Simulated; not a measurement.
The system is B2W.

```xyz
3
Lattice="3.0200 0.0000 0.0000 -1.5100 2.6154 0.0000 0.0000 0.0000 3.0500" Properties=species:S:1:pos:R:3 pbc="T T T"
W     0.0000    0.0000    0.0000
B     1.5100    0.8718    1.5250
B     0.0000    1.7436    1.5250
```

Base run:

| Property | Result |
| --- | --- |
| Program | unnamed code |
| Functional | PBEsol |
| Potentials or basis | all-electron LAPW, scalar-relativistic |
| Cutoff | 285 eV |
| Density cutoff | 1140 eV |
| Basis error allowed | 0.002 eV/atom |
| k mesh | 10 × 10 × 9 |
| Occupations | fermi-dirac, width 0.05 eV |
| Spin | no spin polarisation |

Its results: pressure 29.6 GPa.

Problem. The run is repeated on the same cell with these changes: k mesh from 10 × 10 × 9 to 6 × 6 × 5; occupations from fermi-dirac, width 0.05 eV to fermi-dirac, width 0.03 eV. What comes out?

Solution. Pressure 28.9 GPa.

Caveats: some runs use coarse meshes; the pressure on the cell as given is tens of GPa; the k mesh is thin for a metal, which can move the energy by tens of meV per atom (some runs).

Not every run made on this cell is shown here.

Wall time of the runs with 3 atoms in the input: PBEsol single point, 5.3 s on 2 threads of Arm Neoverse N1; PBEsol band structure, 8.8 s on 2 threads of Arm Neoverse V2. Each time covers all that its run computed. The hosts were shared with other jobs. The program was a development build.
